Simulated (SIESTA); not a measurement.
Crystal: TaCuN2.

```
Ta Cu N
1.0
     1.56800    0.90529    5.81267
    -1.56800    0.90529    5.81267
     0.00000   -1.81057    5.81267
Ta Cu N
1 1 2
Direct
  0.50000 0.50000 0.50000
  0.00000 0.00000 0.00000
  0.88100 0.88100 0.88100
  0.11900 0.11900 0.11900
```

Base run:

```yaml
Program: SIESTA 5.4.2
Functional: PBEsol
Potentials_or_basis: PseudoDojo 0.4 standard (PBEsol files)
Basis: DZP (energy shift 0.003 Ry; two zetas on semicore shells)
Grid_cutoff: 800 Ry
Energy_shift: 0.003 Ry
k_mesh: 10 × 10 × 10
Occupations: fermi-dirac, width 0.05 eV
Spin: no spin polarisation
```

Its results: band gap on the k mesh 0.78 eV, indirect (least direct gap 1.28 eV); pressure 23.0 GPa; largest force 6.974 eV/Å.

Problem. The run is repeated on the same cell with these changes: functional from PBEsol to LDA; potentials or basis from PseudoDojo 0.4 standard (PBEsol files) to PseudoDojo 0.4 standard (LDA files). What comes out?

Solution. Band gap on the k mesh 0.76 eV, indirect (least direct gap 1.25 eV); pressure 17.3 GPa; largest force 6.834 eV/Å.

Caveats: short orbitals over semicore shells can move pressures by several GPa; spin-orbit coupling is left out, which moves the levels of the heavy elements; the basis of atomic orbitals isn't converged, which shifts pressures, moduli and gaps; forces of over 1 eV/Å show positions far from the minimum, so gaps and moduli don't describe the material at rest.

A k mesh can miss the band edges.

Wall time of the runs with 4 atoms in the input: LDA band structure, 5.8 min; PBEsol band structure, 5.9 min. They ran on one thread of Arm Neoverse V2. Launch command: `siesta TaCuN2.fdf > TaCuN2.out 2>&1`. Each time covers all that its run computed. The hosts were shared with other jobs.
